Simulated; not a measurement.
Crystal: SrB6.

```xyz
7
Lattice="4.1900 0.0000 0.0000 0.0000 4.1900 0.0000 0.0000 0.0000 4.1900" Properties=species:S:1:pos:R:3 pbc="T T T"
Sr    0.0000    0.0000    0.0000
B     2.0950    3.3227    2.0950
B     2.0950    0.8673    2.0950
B     3.3227    2.0950    2.0950
B     0.8673    2.0950    2.0950
B     2.0950    2.0950    3.3227
B     2.0950    2.0950    0.8673
```

```yaml
Program: an electronic-structure code
Task: relaxation of cell and atoms
Functional: PBEsol
Potentials_or_basis: built-in PAW
Cutoff: "420 eV (not typed: the program's choice for these potentials)"
k_mesh: 6 × 6 × 6
Occupations: fermi-dirac, width 0.05 eV
Spin: no spin polarisation
```

At the start: volume 10.51 Å³/atom.

Q: How do energy, volume and symmetry change on relaxing?

A: It ends after 5 steps and the volume is 10.38 Å³/atom (-1.3 %); space group Pm-3m (No. 221, to 0.05 Å).

Step by step:
```
step  energy change (eV)  largest force (eV/Å)  volume (Å³)
   1              0.0000                0.9518        73.56
   2             -0.0429                0.5017        72.58
   3             -0.0555                0.0105        72.48
   4             -0.0555                0.0014        72.64
   5             -0.0545                0.0016        72.64
```

Final structure:
```
Sr B
1.0
     4.17240    0.00000    0.00000
     0.00000    4.17240    0.00000
     0.00000    0.00000    4.17240
Sr B
1 6
Direct
  0.00000 0.00000 0.00000
  0.50000 0.79727 0.50000
  0.50000 0.20273 0.50000
  0.79727 0.50000 0.50000
  0.20273 0.50000 0.50000
  0.50000 0.50000 0.79727
  0.50000 0.50000 0.20273
```

Caveat: the plane-wave basis is chosen anew once the cell has moved, so the energies of steps on either side of that aren't comparable; the PAW data sets come from PBE, with cores solved anew for the run's functional, which leaves a small shift of forces and pressure.

The PBEsol cell relaxation behind this (7 atoms in its input) needed 1.9 s of wall time on 4 threads of Intel Xeon 6975P-C (Granite Rapids), with a peak memory of 0.39 GiB. Launch command: `dft run input.yaml --threads 4 --pin off --max-ram 11264MiB --backend cpu --events-out ev --progress --plain --runs-dir out`. The host was shared, so the time is rough. The program was a development build.
